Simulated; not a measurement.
## Zr$_{2}$Au under strain

Theory: DFT PBE, scalar-relativistic, plane waves, PAW. Settings: 420 eV cutoff, 10×10×4 k-mesh, Gaussian smearing of 0.10 eV, no spin polarisation.

The relaxed crystal:

```
CELL_PARAMETERS angstrom
3.30854 0.00000 0.00000
0.00000 3.30854 0.00000
0.00000 0.00000 11.68487
ATOMIC_POSITIONS crystal
Zr 0.00000 0.00000 0.33959
Zr 0.50000 0.50000 0.16041
Zr 0.50000 0.50000 0.83959
Zr 0.00000 0.00000 0.66041
Au 0.00000 0.00000 0.00000
Au 0.50000 0.50000 0.50000
```

Deformation: biaxial strain in the a-b plane, with the length and tilt of c and the atoms relaxed, all within the symmetry that the strain leaves. Energies are extrapolated to zero smearing.

Spin–orbit coupling is left out, which can shift energies with elements as heavy as these.

| strain (%) | ΔE (meV/atom) | a (Å) | b (Å) | c (Å) |
| --- | --- | --- | --- | --- |
| -4.5 | 24.1 | 3.160 | 3.160 | 12.500 |
| -3.0 | 11.5 | 3.209 | 3.209 | 12.218 |
| -1.5 | 3.5 | 3.259 | 3.259 | 11.948 |
| +0.0 | 0.0 | 3.309 | 3.309 | 11.685 |
| +1.5 | 2.5 | 3.358 | 3.358 | 11.439 |
| +3.0 | 11.2 | 3.408 | 3.408 | 11.184 |

Question: What stiffness (1/V) d²E/dε² at zero strain does a cubic fit over all points give?

Answer: A cubic fit gives (1/V) d²E/dε² = 189 GPa at zero strain (twice the biaxial modulus).

Question: How does the free axis c answer a small strain?

Answer: Between the innermost points its strain is -1.45 times the applied one.

Wall-clock times with 6 atoms in the input, where recorded: PBE single point, 22 s; PBE cell relaxation (5 runs), 96 s to 2.3 min each. They ran on one thread (processor not recorded). The times give a sense of scale, and aren't a controlled comparison. The program was a development build.
